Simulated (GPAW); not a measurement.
Runs of GPAW 26.7.0 on BPO4. Symmetry: I-4, No. 82, tetragonal system. Conventional cell: a = 4.332 Å, b = 4.332 Å, c = 6.640 Å, α = 90.00°, β = 90.00°, γ = 90.00°. P (site symmetry -4) is surrounded by 4 O at 1.54 Å. O (site symmetry 1) has 1 B at 1.44 Å and 1 P at 1.54 Å as nearest neighbours. Around B (site symmetry -4) lie 4 O at 1.44 Å. 

```csv
task,level,potentials or basis,band path,band points,gap on the mesh (eV),pressure (GPa),V0 of scaled cells (Å³/atom),B0 (GPa),largest force (eV/Å)
band structure,r2SCAN,"GPAW PAW data sets (gpaw-data 1.2.1), pw","GXYSGZS1NPY1Z,XP",100,(b),3.7,-,-,1.32
equation of state,PBEsol,"PAW data sets generated in the run's folder for this functional, pw",-,-,-,-,(a),212,-
band structure,LDA,"the program's PAW data sets (release 1.2.1) made for this functional, pw","GXYSGZS1NPY1Z,XP",100,7.31,1.1,-,-,1.02
equation of state,LDA,"the program's PAW data sets (release 1.2.1) made for this functional, pw",-,-,-,-,10.45,224,-
band structure,PBEsol,"PAW data sets generated in the run's folder for this functional, pw","GXYSGZS1NPY1Z,XP",100,7.43,6.5,-,-,(c)
```

Alike in all rows: no spin polarisation; cell as given; k mesh 6 × 6 × 6; cutoff (eV) 800; smearing fermi-dirac 0.05 eV.

Question: Estimate the missing entries.

Answer: (a) 10.70; (b) 8.26; (c) 1.08.

Caveats: the cell was scaled at fixed shape and fractional positions, which overstates the stiffness of a crystal with free parameters, most of all of layers and chains (some runs); forces of over 1 eV/Å show positions far from the minimum, so gaps and moduli don't describe the material at rest (some runs); the PAW data sets were made with another functional, which shifts forces and pressure a little (some runs).

Runs at the PBE level aren't shown here.

Wall time of the runs with 6 atoms in the input: LDA band structure, 2.5 min; PBEsol band structure, 2.6 min; LDA equation of state, 5.5 min; PBEsol equation of state, 6 min; r2SCAN band structure, 6.8 min. They ran on one thread of Intel Xeon Platinum 8488C (Sapphire Rapids). This isn't a like-for-like benchmark. The hosts were shared with other jobs.
